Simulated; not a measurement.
**MoS2: the cell at several levels of theory, part 1 of 3**

How does the equilibrium cell of MoS2, 2H-MoS2 type depend on the functional? It is relaxed with PBE-D3(BJ), r2SCAN+rVV10 and PBE-D4.

Program: an electronic-structure code. PAW datasets, plane waves, zero pressure. Calculated at 0 K for a non-magnetic cell.

**Experimental background.**

“Pressure coefficients for direct optical transitions in MoS2, MoSe2, WS2, and WSe2 crystals and semiconductor to metal transitions”, 2016, pmc:4877596 quotes, for a bulk crystal of MoS2: lattice constant c 12.32 Å.

How close the calculation comes is told below.

## (1) Starting point

This is the cell as the run starts from it, not yet at rest; its lengths are not the crystal's.

It is hexagonal, P6_3/mmc (No. 194); a = 3.468 Å, c = 12.608 Å in the conventional setting, 21.89 Å³ an atom. Mo has 6 S at 2.62 Å; S has 3 Mo at 2.62 Å.

As a file:

```cif
data_structure
_symmetry_space_group_name_H-M 'P 1'
_symmetry_Int_Tables_number 1
_cell_length_a 3.4682
_cell_length_b 3.4682
_cell_length_c 12.6075
_cell_angle_alpha 90.000
_cell_angle_beta 90.000
_cell_angle_gamma 120.000
_cell_volume 131.33
loop_
_atom_site_label
_atom_site_type_symbol
_atom_site_fract_x
_atom_site_fract_y
_atom_site_fract_z
_atom_site_occupancy
Mo1 Mo 0.33333 0.66667 0.25000 1
Mo2 Mo 0.66667 0.33333 0.75000 1
S1 S 0.66667 0.33333 0.38430 1
S2 S 0.66667 0.33333 0.11570 1
S3 S 0.33333 0.66667 0.88430 1
S4 S 0.33333 0.66667 0.61570 1
```

## (2) Relaxation with PBE-D3(BJ)

File input.yaml:

```yaml
crystal:
  lattice:
    - [3.46818458, 0.0, 0.0]
    - [-1.73409229, 3.0035359513, 0.0]
    - [0.0, 0.0, 12.60751792]
  atoms:
    - { symbol: Mo, position: [0.3333333333, 0.6666666667, 0.25] }
    - { symbol: Mo, position: [0.6666666667, 0.3333333333, 0.75] }
    - { symbol: S, position: [0.6666666667, 0.3333333333, 0.3842952269] }
    - { symbol: S, position: [0.6666666667, 0.3333333333, 0.1157047731] }
    - { symbol: S, position: [0.3333333333, 0.6666666667, 0.8842952269] }
    - { symbol: S, position: [0.3333333333, 0.6666666667, 0.6157047731] }
kpoints:
  mp_grid: { grid: [12, 12, 2] }
hamiltonian:
  xc: pbe
  dispersion: d3bj
scf:
  occupations: { method: fermi_dirac, width: 0.02 }
relax:
  f_tol: 0.005
  cell: {}
```

On the command line:

```bash
$ dft run input.yaml --threads 4 --pin off --max-ram 7372MiB --backend cpu --events-out ev --progress --plain --runs-dir out
```

The program printed:

```text
Warning: RAYON_NUM_THREADS=4 ignored (pool sized by the plan → 4); use --threads N
Engine: dft, aarch64-unknown-linux-gnu
Pseudopotentials: kind: paw
Pseudopotential: Mo, paw, valence charge 14, recommended cutoff 420 eV (normal), Mo.paw
Pseudopotential: S, paw, valence charge 6, recommended cutoff 420 eV (normal), S.paw
Functional definition: PBE
  parameter kappa = 0.804
  parameter beta = 0.06672455060314922
  exchange = pbe_x(kappa = kappa, mu = beta*pi^2/3)
  correlation = pbe_c(beta = beta)
Crystal: 6 atoms, lattice volume = 131.330 Å³
Basis set: ecut = 420 eV, 2533 PW (Γ), exchange–correlation on 48×48×180 points (8 copies of the dense FFT grid, shifted against one another)
Bands: 32, of which v1, the nominal top of the filled ones, is band 26 counted from 1 (25 counted from 0)
Symmetry: 24 space group operations
Space group: P63/mmc (ITA 194), of the structure as read, at distance tolerance 5.1e-5 Å
k-points: 38 of 288
Non-local potential: Mo, projectors of the file, l = 0: 3, l = 1: 2, l = 2: 2, l = 3: 1
Non-local potential: S, projectors of the file, l = 0: 2, l = 1: 2, l = 2: 2
PAW form: soft (Blöchl's): semilocal exchange-correlation on the pseudo side does not see the compensation charge
PAW one-centre angular grid: Mo, 590 points (default); XC on 64 Gauss nodes
PAW one-centre angular grid: S, 110 points (default); XC on 64 Gauss nodes
Initial density: superposition of atomic densities (neutral atoms: chi_scale 0, normalization atom), corrected by the library's trained network
Initial wavefunctions: pseudopotential atomic-orbital guess
Functional: x = pbe(κ = 0.804, μ = 0.2195149727645171), c = pbe(β = 0.06672455060314922)
SCF iter   1: F=—  HF=-13525.167483 eV  |F-HF|=—  |Δ(HF+E_count)|=         —  Δρ=4.84e-3  dr2=2.06e-2  ethr=1.77e-3  ⟨swp⟩=6.3  Hψ=5018  notcnv=0
preconditioner: auto → Resta (q_TF=auto, 2.338 Å⁻¹)  ε∞=10.4  [insulator: Δε(μ)=0.703 eV  Ē_g=6.344 eV  σ=0.020 eV  W_gap=1.00  n_scr=38 (ndim 8)  ℏωp=19.4 eV  f_vac=0.020  D(μ)=0.00/eV (n_scr^D=0)  ε∞_Penn≈10.4]
SCF iter   2: F=—  HF=-13525.174714 eV  |F-HF|=—  |Δ(HF+E_count)|=   7.23e-3  Δρ=2.86e-3  dr2=7.08e-3  ethr=3.96e-5  ⟨swp⟩=2.5  Hψ=2322  notcnv=0  defer=50
SCF iter   3: F=—  HF=-13525.177156 eV  |F-HF|=—  |Δ(HF+E_count)|=   2.44e-3  Δρ=1.62e-3  dr2=2.66e-3  ethr=1.36e-5  ⟨swp⟩=2.0  Hψ=1739  notcnv=0  defer=50
SCF iter   4: F=—  HF=-13525.178259 eV  |F-HF|=—  |Δ(HF+E_count)|=   1.10e-3  Δρ=1.78e-4  dr2=2.32e-5  ethr=5.12e-6  ⟨swp⟩=2.0  Hψ=1702  notcnv=0  defer=50
SCF iter   5: F=—  HF=-13525.178020 eV  |F-HF|=—  |Δ(HF+E_count)|=   2.39e-4  Δρ=3.70e-5  dr2=1.63e-6  ethr=4.46e-8  ⟨swp⟩=2.0  Hψ=1843  notcnv=0  defer=50
SCF iter   6: F=—  HF=-13525.178021 eV  |F-HF|=—  |Δ(HF+E_count)|=   1.13e-6  Δρ=9.05e-6  dr2=1.14e-7  ethr=3.13e-9  ⟨swp⟩=2.1  Hψ=1721  notcnv=0  defer=50
SCF iter   7: F=-13525.178021 eV  HF=-13525.178021 eV  |F-HF|=5.60e-9  |Δ(HF+E_count)|=   1.03e-7  Δρ=1.78e-6  dr2=5.03e-9  ethr=1.92e-10  ⟨swp⟩=4.0  Hψ=4015  notcnv=0
SCF 1 converged in 7 iterations: F = -13525.178021 eV  dr2 = 5.03e-9
relax step   1: F+E_penalty+E_count = -13525.17802088 eV  Δ(F+E_penalty+E_count) = +0.000e0 eV  max|allowed force component| = 2.797e0 eV/Å  Δτ_max = 0.0000 Å  P = -23.454 GPa  Ω = 131.330 Å³  (7 SCF iters, dr2 threshold 1.00e-7 eV, accepted)
Crystal: 6 atoms, lattice volume = 114.440 Å³
Basis set: ecut = 420 eV, 2261 PW (Γ), exchange–correlation on 48×48×180 points (8 copies of the dense FFT grid, shifted against one another)
Initial density: handed on by an earlier stage of this run
Initial wavefunctions: those handed on with the density
iter 1 solved again at ethr=4.21e-4 eV; its pass at ethr=3.10e-3 eV (dr2=2.19e-1 eV) is discarded
SCF iter   1: F=—  HF=-13527.723185 eV  |F-HF|=—  |Δ(HF+E_count)|=         —  Δρ=1.16e-2  dr2=2.20e-1  ethr=4.21e-4  ⟨swp⟩=1.0  Hψ=7577  notcnv=0
preconditioner: auto → LDOS  [insulator: Δε(μ)=0.196 eV  Ē_g=7.502 eV  σ=0.020 eV  W_gap=0.68  n_scr=26 (ndim 8)  ℏωp=20.8 eV  f_vac=0.022  D(μ)=0.29/eV (n_scr^D=2)  ε∞_Penn≈8.7  β→1.0]
SCF iter   2: F=—  HF=-13527.910361 eV  |F-HF|=—  |Δ(HF+E_count)|=   1.87e-1  Δρ=1.83e-2  dr2=1.44e0  ethr=4.21e-4  ⟨swp⟩=4.5  Hψ=3175  notcnv=0  recentre
preconditioner: auto → Resta (q_TF=auto, 2.392 Å⁻¹)  ε∞=8.3  [insulator: Δε(μ)=0.331 eV  Ē_g=7.700 eV  σ=0.020 eV  W_gap=1.00  n_scr=26 (ndim 8)  ℏωp=20.8 eV  f_vac=0.027  D(μ)=0.00/eV (n_scr^D=0)  ε∞_Penn≈8.3  β→0.5]
SCF iter   3: F=—  HF=-13527.676717 eV  |F-HF|=—  |Δ(HF+E_count)|=   2.34e-1  Δρ=4.99e-3  dr2=2.34e-2  ethr=4.21e-4  ⟨swp⟩=3.3  Hψ=2639  notcnv=0  defer=59
SCF iter   4: F=—  HF=-13527.673684 eV  |F-HF|=—  |Δ(HF+E_count)|=   3.03e-3  Δρ=1.09e-3  dr2=2.11e-3  ethr=4.50e-5  ⟨swp⟩=2.2  Hψ=1923  notcnv=0  defer=59
SCF iter   5: F=—  HF=-13527.673546 eV  |F-HF|=—  |Δ(HF+E_count)|=   1.38e-4  Δρ=2.46e-4  dr2=9.77e-5  ethr=4.06e-6  ⟨swp⟩=2.0  Hψ=1649  notcnv=0  defer=59
SCF iter   6: F=—  HF=-13527.673416 eV  |F-HF|=—  |Δ(HF+E_count)|=   1.31e-4  Δρ=5.81e-5  dr2=5.53e-6  ethr=1.88e-7  ⟨swp⟩=2.0  Hψ=1733  notcnv=0  defer=59
SCF iter   7: F=-13527.673420 eV  HF=-13527.673420 eV  |F-HF|=2.20e-7  |Δ(HF+E_count)|=   4.22e-6  Δρ=1.26e-5  dr2=1.93e-7  ethr=1.15e-9  ⟨swp⟩=3.0  Hψ=4934  notcnv=0
SCF 2 converged in 7 iterations: F = -13527.673420 eV  dr2 = 1.93e-7
relax step   2: F+E_penalty+E_count = -13527.67342017 eV  Δ(F+E_penalty+E_count) = -2.495e0 eV  max|allowed force component| = 6.306e-1 eV/Å  Δτ_max = 0.1470 Å  P = -5.080 GPa  Ω = 114.440 Å³  energy of the carried Pulay correction = +1.273e-3 eV  (7 SCF iters, dr2 threshold 6.00e-7 eV, accepted)
Crystal: 6 atoms, lattice volume = 103.433 Å³
Basis set: ecut = 420 eV, 2009 PW (Γ), exchange–correlation on 48×48×180 points (8 copies of the dense FFT grid, shifted against one another)
iter 1 solved again at ethr=7.15e-4 eV; its pass at ethr=3.10e-3 eV (dr2=3.72e-1 eV) is discarded
SCF iter   1: F=—  HF=-13528.164020 eV  |F-HF|=—  |Δ(HF+E_count)|=         —  Δρ=9.73e-3  dr2=3.73e-1  ethr=7.15e-4  ⟨swp⟩=1.0  Hψ=7487  notcnv=0
preconditioner: auto → Resta (q_TF=auto, 2.433 Å⁻¹)  ε∞=8.8  [insulator: Δε(μ)=0.796 eV  Ē_g=7.859 eV  σ=0.020 eV  W_gap=1.00  n_scr=26 (ndim 8)  ℏωp=21.9 eV  f_vac=0.006  D(μ)=0.00/eV (n_scr^D=0)  ε∞_Penn≈8.8]
SCF iter   2: F=—  HF=-13528.110938 eV  |F-HF|=—  |Δ(HF+E_count)|=   5.31e-2  Δρ=4.96e-3  dr2=9.77e-2  ethr=7.15e-4  ⟨swp⟩=1.0  Hψ=1216  notcnv=0
SCF iter   3: F=—  HF=-13528.090850 eV  |F-HF|=—  |Δ(HF+E_count)|=   2.01e-2  Δρ=1.28e-3  dr2=3.16e-3  ethr=1.88e-4  ⟨swp⟩=2.7  Hψ=1990  notcnv=0
SCF iter   4: F=—  HF=-13528.090620 eV  |F-HF|=—  |Δ(HF+E_count)|=   2.30e-4  Δρ=2.66e-4  dr2=6.01e-5  ethr=6.08e-6  ⟨swp⟩=2.0  Hψ=1768  notcnv=0
SCF iter   5: F=—  HF=-13528.090829 eV  |F-HF|=—  |Δ(HF+E_count)|=   2.09e-4  Δρ=9.36e-5  dr2=1.14e-5  ethr=1.16e-7  ⟨swp⟩=2.0  Hψ=1884  notcnv=0
SCF iter   6: F=—  HF=-13528.090852 eV  |F-HF|=—  |Δ(HF+E_count)|=   2.30e-5  Δρ=2.14e-5  dr2=6.87e-7  ethr=2.18e-8  ⟨swp⟩=2.0  Hψ=1871  notcnv=0
SCF iter   7: F=-13528.090854 eV  HF=-13528.090853 eV  |F-HF|=3.79e-8  |Δ(HF+E_count)|=   1.30e-6  Δρ=4.39e-6  dr2=1.81e-8  ethr=1.15e-9  ⟨swp⟩=4.3  Hψ=4052  notcnv=0
SCF 3 converged in 7 iterations: F = -13528.090854 eV  dr2 = 1.81e-8
relax step   3: F+E_penalty+E_count = -13528.09085350 eV  Δ(F+E_penalty+E_count) = -4.174e-1 eV  max|allowed force component| = 6.198e-2 eV/Å  Δτ_max = 0.0768 Å  P = +1.396 GPa  Ω = 103.433 Å³  energy of the carried Pulay correction = +2.201e-3 eV  (7 SCF iters, dr2 threshold 6.00e-7 eV, accepted)
Crystal: 6 atoms, lattice volume = 103.659 Å³
iter 1 solved again at ethr=2.91e-5 eV; its pass at ethr=3.10e-3 eV (dr2=1.51e-2 eV) is discarded
SCF iter   1: F=—  HF=-13528.101027 eV  |F-HF|=—  |Δ(HF+E_count)|=         —  Δρ=2.39e-3  dr2=1.43e-2  ethr=2.91e-5  ⟨swp⟩=1.6  Hψ=6559  notcnv=0
preconditioner: auto → Resta (q_TF=auto, 2.432 Å⁻¹)  ε∞=8.8  [insulator: Δε(μ)=0.754 eV  Ē_g=7.829 eV  σ=0.020 eV  W_gap=1.00  n_scr=26 (ndim 8)  ℏωp=21.9 eV  f_vac=0.007  D(μ)=0.00/eV (n_scr^D=0)  ε∞_Penn≈8.8]
SCF iter   2: F=—  HF=-13528.099523 eV  |F-HF|=—  |Δ(HF+E_count)|=   1.50e-3  Δρ=1.20e-3  dr2=3.25e-3  ethr=2.75e-5  ⟨swp⟩=1.4  Hψ=1268  notcnv=0  defer=2
SCF iter   3: F=—  HF=-13528.099024 eV  |F-HF|=—  |Δ(HF+E_count)|=   4.99e-4  Δρ=1.89e-4  dr2=7.43e-5  ethr=6.26e-6  ⟨swp⟩=2.2  Hψ=1577  notcnv=0
SCF iter   4: F=—  HF=-13528.099050 eV  |F-HF|=—  |Δ(HF+E_count)|=   2.63e-5  Δρ=4.26e-5  dr2=1.61e-6  ethr=1.43e-7  ⟨swp⟩=2.1  Hψ=1760  notcnv=0
iter 5 did not close the SCF: its close was put off for the readings that it lacked (scf_convergence_deferred on its scf_iter line)
SCF iter   5: F=-13528.099051 eV  HF=-13528.099051 eV  |F-HF|=7.43e-8  |Δ(HF+E_count)|=   1.12e-6  Δρ=8.14e-6  dr2=6.43e-8  ethr=3.09e-9  ⟨swp⟩=2.0  Hψ=1838  notcnv=0
SCF iter   6: F=-13528.099051 eV  HF=-13528.099051 eV  |F-HF|=4.62e-9  |Δ(HF+E_count)|=   9.75e-8  Δρ=1.58e-6  dr2=2.21e-9  ethr=1.24e-10  ⟨swp⟩=2.0  Hψ=4140  notcnv=0
SCF 4 converged in 6 iterations: F = -13528.099051 eV  dr2 = 2.21e-9
relax step   4: F+E_penalty+E_count = -13528.09905128 eV  Δ(F+E_penalty+E_count) = -8.198e-3 eV  max|allowed force component| = 7.161e-2 eV/Å  Δτ_max = 0.0190 Å  P = -0.507 GPa  Ω = 103.659 Å³  energy of the carried Pulay correction = +2.181e-3 eV  (6 SCF iters, dr2 threshold 6.00e-7 eV, accepted)
Crystal: 6 atoms, lattice volume = 103.950 Å³
iter 1 solved again at ethr=2.38e-6 eV; its pass at ethr=3.10e-3 eV (dr2=1.24e-3 eV) is discarded
SCF iter   1: F=—  HF=-13528.100367 eV  |F-HF|=—  |Δ(HF+E_count)|=         —  Δρ=9.33e-4  dr2=1.12e-3  ethr=2.38e-6  ⟨swp⟩=2.7  Hψ=6404  notcnv=0
preconditioner: auto → Resta (q_TF=auto, 2.431 Å⁻¹)  ε∞=8.8  [insulator: Δε(μ)=0.791 eV  Ē_g=7.827 eV  σ=0.020 eV  W_gap=1.00  n_scr=26 (ndim 8)  ℏωp=21.9 eV  f_vac=0.010  D(μ)=0.00/eV (n_scr^D=0)  ε∞_Penn≈8.8]
SCF iter   2: F=—  HF=-13528.100221 eV  |F-HF|=—  |Δ(HF+E_count)|=   1.46e-4  Δρ=4.56e-4  dr2=1.67e-4  ethr=2.16e-6  ⟨swp⟩=2.0  Hψ=1551  notcnv=0
SCF iter   3: F=—  HF=-13528.100269 eV  |F-HF|=—  |Δ(HF+E_count)|=   4.86e-5  Δρ=2.58e-4  dr2=6.03e-5  ethr=3.20e-7  ⟨swp⟩=2.1  Hψ=1749  notcnv=0
SCF iter   4: F=—  HF=-13528.100266 eV  |F-HF|=—  |Δ(HF+E_count)|=   3.48e-6  Δρ=4.47e-5  dr2=2.68e-6  ethr=1.16e-7  ⟨swp⟩=2.3  Hψ=1885  notcnv=0
SCF iter   5: F=-13528.100267 eV  HF=-13528.100267 eV  |F-HF|=3.82e-8  |Δ(HF+E_count)|=   1.48e-6  Δρ=1.34e-5  dr2=2.73e-7  ethr=1.15e-9  ⟨swp⟩=4.8  Hψ=4403  notcnv=0
SCF 5 converged in 5 iterations: F = -13528.100267 eV  dr2 = 2.73e-7
relax step   5: F+E_penalty+E_count = -13528.10026724 eV  Δ(F+E_penalty+E_count) = -1.216e-3 eV  max|allowed force component| = 7.984e-3 eV/Å  Δτ_max = 0.0107 Å  P = -0.015 GPa  Ω = 103.950 Å³  energy of the carried Pulay correction = +2.156e-3 eV  (5 SCF iters, dr2 threshold 6.00e-7 eV, accepted)
Crystal: 6 atoms, lattice volume = 103.823 Å³
iter 1 solved again at ethr=3.76e-8 eV; its pass at ethr=3.10e-3 eV (dr2=1.96e-5 eV) is discarded
SCF iter   1: F=—  HF=-13528.100241 eV  |F-HF|=—  |Δ(HF+E_count)|=         —  Δρ=1.37e-4  dr2=1.73e-5  ethr=3.76e-8  ⟨swp⟩=2.9  Hψ=6401  notcnv=0
preconditioner: auto → Resta (q_TF=auto, 2.431 Å⁻¹)  ε∞=8.8  [insulator: Δε(μ)=0.783 eV  Ē_g=7.834 eV  σ=0.020 eV  W_gap=1.00  n_scr=26 (ndim 8)  ℏωp=21.9 eV  f_vac=0.009  D(μ)=0.00/eV (n_scr^D=0)  ε∞_Penn≈8.8]
SCF iter   2: F=—  HF=-13528.100304 eV  |F-HF|=—  |Δ(HF+E_count)|=   6.39e-5  Δρ=7.61e-5  dr2=5.37e-6  ethr=3.33e-8  ⟨swp⟩=1.7  Hψ=1540  notcnv=0
SCF iter   3: F=—  HF=-13528.100299 eV  |F-HF|=—  |Δ(HF+E_count)|=   5.41e-6  Δρ=1.20e-5  dr2=2.01e-7  ethr=1.03e-8  ⟨swp⟩=2.0  Hψ=1752  notcnv=0
SCF iter   4: F=—  HF=-13528.100300 eV  |F-HF|=—  |Δ(HF+E_count)|=   1.49e-6  Δρ=2.78e-6  dr2=1.72e-8  ethr=3.86e-10  ⟨swp⟩=2.1  Hψ=1823  notcnv=0
iter 5 did not close the SCF: its close was put off for the readings that it lacked (scf_convergence_deferred on its scf_iter line)
SCF iter   5: F=-13528.100301 eV  HF=-13528.100301 eV  |F-HF|=9.08e-10  |Δ(HF+E_count)|=   1.20e-8  Δρ=8.89e-7  dr2=1.16e-9  ethr=3.31e-11  ⟨swp⟩=2.0  Hψ=1791  notcnv=0
SCF iter   6: F=-13528.100301 eV  HF=-13528.100301 eV  |F-HF|=1.56e-10  |Δ(HF+E_count)|=   1.24e-9  Δρ=2.07e-7  dr2=4.88e-11  ethr=2.24e-12  ⟨swp⟩=2.0  Hψ=4243  notcnv=0
SCF 6 converged in 6 iterations: F = -13528.100301 eV  dr2 = 4.88e-11
relax step   6: F+E_penalty+E_count = -13528.10030051 eV  Δ(F+E_penalty+E_count) = -3.327e-5 eV  max|allowed force component| = 3.853e-4 eV/Å  Δτ_max = 0.0018 Å  P = +0.015 GPa  Ω = 103.823 Å³  energy of the carried Pulay correction = +2.167e-3 eV  (6 SCF iters, dr2 threshold 3.98e-9 eV, accepted)
Basis set: ecut = 420 eV, 2009 PW (Γ), exchange–correlation on 48×48×162 points (8 copies of the dense FFT grid, shifted against one another)
Initial wavefunctions: pseudopotential atomic-orbital guess (no wavefunctions were taken with the density)
iter 1 solved again at ethr=1.33e-7 eV; its pass at ethr=3.10e-3 eV (dr2=6.89e-5 eV) is discarded
SCF iter   1: F=—  HF=-13528.097773 eV  |F-HF|=—  |Δ(HF+E_count)|=         —  Δρ=2.69e-4  dr2=9.46e-6  ethr=1.33e-7  ⟨swp⟩=3.5  Hψ=9073  notcnv=0
preconditioner: auto → Resta (q_TF=auto, 2.431 Å⁻¹)  ε∞=8.8  [insulator: Δε(μ)=0.784 eV  Ē_g=7.833 eV  σ=0.020 eV  W_gap=1.00  n_scr=26 (ndim 8)  ℏωp=21.9 eV  f_vac=0.009  D(μ)=0.00/eV (n_scr^D=0)  ε∞_Penn≈8.8]
SCF iter   2: F=—  HF=-13528.097794 eV  |F-HF|=—  |Δ(HF+E_count)|=   2.08e-5  Δρ=1.40e-4  dr2=2.44e-6  ethr=1.82e-8  ⟨swp⟩=1.4  Hψ=1509  notcnv=0
SCF iter   3: F=—  HF=-13528.097797 eV  |F-HF|=—  |Δ(HF+E_count)|=   2.91e-6  Δρ=6.05e-6  dr2=1.28e-8  ethr=4.69e-9  ⟨swp⟩=2.4  Hψ=2157  notcnv=0
SCF iter   4: F=—  HF=-13528.097797 eV  |F-HF|=—  |Δ(HF+E_count)|=   7.17e-9  Δρ=1.15e-6  dr2=9.56e-10  ethr=2.46e-11  ⟨swp⟩=2.4  Hψ=1836  notcnv=0
iter 5 did not close the SCF: its close was put off for the readings that it lacked (scf_convergence_deferred on its scf_iter line)
SCF iter   5: F=-13528.097797 eV  HF=-13528.097797 eV  |F-HF|=3.64e-12  |Δ(HF+E_count)|=  5.09e-11  Δρ=9.09e-8  dr2=7.10e-12  ethr=1.84e-12  ⟨swp⟩=2.7  Hψ=2064  notcnv=0
SCF iter   6: F=-13528.097797 eV  HF=-13528.097797 eV  |F-HF|=3.64e-12  |Δ(HF+E_count)|=  7.28e-12  Δρ=2.01e-8  dr2=4.59e-13  ethr=1.00e-12  ⟨swp⟩=2.6  Hψ=3701  notcnv=0
SCF 7 converged in 6 iterations: F = -13528.097797 eV  dr2 = 4.59e-13
relax step   7: F+E_penalty+E_count = -13528.09779665 eV  Δ(F+E_penalty+E_count) = +2.504e-3 eV  max|allowed force component| = 7.242e-4 eV/Å  Δτ_max = 0.0000 Å  P = +0.018 GPa  Ω = 103.823 Å³  stress off target by 1.79e-2 GPa  SCF on the basis re-selected at this cell (its energy is not comparable with the rows above)  (6 SCF iters)
basis re-selected at this cell: Δ(F+E_penalty+E_count) = +2.504e-3 eV, ΔP = +0.003 GPa vs the last step (what re-selecting the basis moved, of the pressure what is left beyond the Pulay correction that the steps carried, after the strain that the cell walked since its last selection, with what the two solves' SCF thresholds leave and, on support functions, any second-order correction that the steps lacked; it is no measure of the basis error at this ecutwfc). The dense FFT grid was sized anew with the basis: this SCF ran on 24×24×81 points, the steps before it on 24×24×90, so part of this shift can come from that change (see relax.cell in the input reference). This SCF's stress stands 1.79e-2 GPa from its target on what of the cell is left free (relax.cell.stress_tol is 5.00e-2 GPa) and its largest allowed force component is 7.24e-4 eV/Å (relax.f_tol is 5.00e-3 eV/Å): within both
SCF converged after 6 iterations
Free energy (F): -13528.097797 eV
Harris-Foulkes:  -13528.097797 eV  (|F-HF|=3.64e-12)
Internal energy: -13528.097797 eV  (E = F + TS)
E sigma→0 (E₀):  -13528.097797 eV
Fermi energy:    11.848482 eV
--- Per-component energies (eV) ---
  E_band       = -286.579783
  E_kinetic    = 1314.487756
  E_local      = -3759.980129  (includes V_loc(G=0)·N_el)
  E_nonlocal   = 398.553013
  E_hartree    = 1439.343291
  E_xc         = -758.069294
  E_vxc        = -811.480279  (∫ρ·V_xc dr)
  E_paw        = -8803.191119  (= ΣΔE_a)
  E_vpaw       = -306.846816  (= ΣTr[D̂ρ^β])
  E_aug_tail   = 0.000084  (compensation charges beyond the density's cutoff)
  E_ewald      = -3356.615108
  E_disp       = -2.626291  (pairwise vdW)
  E_smearing   = -0.000000  (= −TS)
  E_closure    = -0.000000  (closes the sum)
  Σ components = -13528.097797   (vs F -13528.097797, Δ=0.00e0)
--- Forces (eV/Å), atoms counted from 1 ---
  atom   1  Mo    -0.00000000    -0.00000000    -0.00000000
  atom   2  Mo    -0.00000000     0.00000000     0.00000000
  atom   3  S      0.00000000    -0.00000000     0.00072415
  atom   4  S      0.00000000    -0.00000000    -0.00072415
  atom   5  S     -0.00000000     0.00000000     0.00072415
  atom   6  S     -0.00000000     0.00000000    -0.00072415
  max |Σ_I F_I| component: 5.78e-18 eV/Å
--- Stress (GPa, compression-positive) ---
        0.017502       0.000000      -0.000000
       -0.000000       0.017502      -0.000000
       -0.000000      -0.000000       0.017855
  P = ⅓ Tr σ = 0.0176 GPa (0.176 kbar)
--- Relaxed structure (6 steps of the walk, 6 accepted, 1 SCFs on fresh bases) ---
  F+E_penalty+E_count = -13528.09779665 eV   max|allowed force component| = 7.242e-4 eV/Å   (the final SCF, on the basis selected at the relaxed cell)
  cell:  # Å, volume = 103.8234 Å³
    - [3.1491490722606534, 8.760520003803432e-35, 0.0]
    - [-1.5745745361303267, 2.7272430968819226, 0.0]
    - [0.0, 0.0, 12.088664315943308]
  atoms:
    - { symbol: Mo, position: [0.3333333333333333, 0.6666666666666666, 0.25000000000000006] }
    - { symbol: Mo, position: [0.6666666666666666, 0.3333333333333333, 0.7500000000000002] }
    - { symbol: S, position: [0.6666666666666666, 0.3333333333333333, 0.37952814382489564] }
    - { symbol: S, position: [0.6666666666666666, 0.3333333333333333, 0.12047185617510454] }
    - { symbol: S, position: [0.3333333333333333, 0.6666666666666666, 0.8795281438248959] }
    - { symbol: S, position: [0.3333333333333333, 0.6666666666666666, 0.6204718561751047] }
```

Run time: 14 s. Hardware: 4 threads of Arm Neoverse V1, shared host; peak memory 0.51 GiB.

Ionic steps:

| step | energy change (meV/atom) | largest force (eV/Å) | pressure (GPa) | volume (Å³/atom) |
| --- | --- | --- | --- | --- |
| 1 | 0.0 | 2.7973 | -23.45 | 21.888 |
| 2 | -415.9 | 0.6306 | -5.08 | 19.073 |
| 3 | -485.5 | 0.0620 | 1.40 | 17.239 |
| 4 | -486.8 | 0.0716 | -0.51 | 17.276 |
| 5 | -487.0 | 0.0080 | -0.01 | 17.325 |
| 6 | -487.0 | 0.0004 | 0.01 | 17.304 |
| 7 | -486.6 | 0.0007 | 0.02 | 17.304 |

Step 7 solves the same cell on a plane-wave basis chosen anew, so the energy can jump there without a move.

The table lists every geometry solved, with passes on a fresh basis, whose energies don't compare exactly with the rows above.

|  | before | after | change |
| --- | --- | --- | --- |
| a (Å) | 3.468 | 3.149 | -9.20 % |
| c (Å) | 12.608 | 12.089 | -4.12 % |
| volume (Å³/atom) | 21.888 | 17.304 | -20.94 % |
| shortest distance (Å) | 2.622 | 2.399 | -8.49 % |
| space group | P6_3/mmc | P6_3/mmc | same |

(Continued in part 2 of 3.)
